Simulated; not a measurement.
Crystal: CuSe.

```
Se Cu
1.0
     4.02085    0.00000    0.00000
    -2.01042    3.48216    0.00000
     0.00000    0.00000   17.48459
Se Cu
6 6
Direct
  0.00000 0.00000 0.93054
  0.00000 0.00000 0.43054
  0.00000 0.00000 0.06946
  0.00000 0.00000 0.56946
  0.33333 0.66667 0.25000
  0.66667 0.33333 0.75000
  0.66667 0.33333 0.89226
  0.33333 0.66667 0.39226
  0.33333 0.66667 0.10774
  0.66667 0.33333 0.60774
  0.33333 0.66667 0.75000
  0.66667 0.33333 0.25000
```

The cell comes from a database or a generator and needn't be the stable form of this composition.

| Item | Value |
| --- | --- |
| Program | unnamed code |
| Task | relaxation of cell and atoms |
| Functional | PBEsol |
| Potentials or basis | built-in PAW |
| Cutoff | 420 eV (not typed: the program's choice for these potentials) |
| k mesh | 8 × 8 × 2 |
| Occupations | fermi-dirac, width 0.05 eV |
| Spin | no spin polarisation |

At the start: volume 20.40 Å³/atom.

Question: Where does the relaxation end?

Answer: It ends after 5 steps and the volume is 19.38 Å³/atom (-5.0 %); space group P6_3/mmc (No. 194, to 0.05 Å).

Step by step:
```csv
step,energy change (eV),largest force (eV/Å),volume (Å³)
1,0.0000,0.0355,244.81
2,-0.1319,0.0765,235.78
3,-0.1464,0.0037,232.19
4,-0.1465,0.0019,232.56
5,-0.1428,0.0022,232.56
```

Final structure:
```xyz
12
Lattice="3.9544 0.0000 0.0000 -1.9772 3.4246 0.0000 0.0000 0.0000 17.1729" Properties=species:S:1:pos:R:3 pbc="T T T"
Se    0.0000    0.0000   15.9688
Se    0.0000    0.0000    7.3823
Se    0.0000    0.0000    1.2041
Se    0.0000    0.0000    9.7905
Se    0.0000    2.2831    4.2932
Se    1.9772    1.1415   12.8797
Cu    1.9772    1.1415   15.3153
Cu    0.0000    2.2831    6.7289
Cu    0.0000    2.2831    1.8576
Cu    1.9772    1.1415   10.4440
Cu    0.0000    2.2831   12.8797
Cu    1.9772    1.1415    4.2932
```

Caveat: the plane-wave basis is chosen anew once the cell has moved, so the energies of steps on either side of that aren't comparable; the run has no spin polarisation; the PAW data sets come from PBE, with cores solved anew for the run's functional, which leaves a small shift of forces and pressure.

Time and hardware: the PBEsol cell relaxation behind this (12 atoms in its input) took 89 s (wall time) on 4 threads of Arm Neoverse N1, with a peak memory of 1.2 GiB. Command: `dft run input.yaml --threads 4 --pin off --max-ram 11264MiB --backend cpu --events-out ev --progress --plain --runs-dir out`. The host was shared, so the time is rough. The program was a development build.
